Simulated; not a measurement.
Wanted: the native input for a run.

```
Task                : relaxation of cell and atoms
Functional          : PBEsol0
Potentials or basis : built-in PAW
Cutoff              : 420 eV (not typed: the program's choice for these potentials)
k mesh              : 5 × 5 × 5
Occupations         : fermi-dirac, width 0.05 eV
Spin                : no spin polarisation
```

Crystal: AlIr.

```xyz
2
Lattice="2.9946 0.0000 0.0000 0.0000 2.9946 0.0000 0.0000 0.0000 2.9946" Properties=species:S:1:pos:R:3 pbc="T T T"
Ir    1.4973    1.4973    1.4973
Al    0.0000    0.0000    0.0000
```

The cell comes from a database or a generator and needn't be the stable form of this composition.

The input as run:

input

```
crystal:
  lattice:
    - [2.99455485, 0.0, 0.0]
    - [0.0, 2.99455485, 0.0]
    - [0.0, 0.0, 2.99455485]
  atoms:
    - { symbol: Ir, position: [0.5, 0.5, 0.5] }
    - { symbol: Al, position: [0.0, 0.0, 0.0] }
hamiltonian:
  xc: { exchange: pbesol, correlation: pbesol, exx: { coeff: 0.25 } }
  pseudopotentials: { kind: paw }
kpoints:
  mp_grid: { grid: [5, 5, 5] }
scf:
  occupations: { method: fermi_dirac, width: 0.05 }
output:
  forces: true
  stress: true
  eigenvalues: true
relax:
  f_tol: 0.01
  max_steps: 40
  cell: { stress_tol: 0.05 }
```

It gave:

The relaxed volume is 13.02 Å³/atom and the relaxed cell is a = 2.964 Å, b = 2.964 Å, c = 2.964 Å, α = 90.00°, β = 90.00°, γ = 90.00°. The space group after relaxing (to 0.05 Å) is Pm-3m (No. 221), the energy gained by relaxing is 10.1 meV/atom and the ionic steps are 5. The pressure after relaxing is 0.0 GPa and the band gap on the k mesh is 2.26 eV, indirect (least direct gap 3.78 eV).

Caveat: odd divisions of the mesh miss points on the zone boundary, where band edges often lie, so the gap on the mesh can be too wide; the plane-wave basis is chosen anew once the cell has moved, so the energies of steps on either side of that aren't comparable; spin-orbit coupling is left out, which moves the levels of the heavy elements; the PAW data sets come from PBE, with cores solved anew for the run's functional, which leaves a small shift of forces and pressure.

It took 29 s on 1 × NVIDIA H100 80GB HBM3 with 2 threads of AMD EPYC 7R13 Processor (Zen 3) (shared host), peak memory 1.7 GiB.
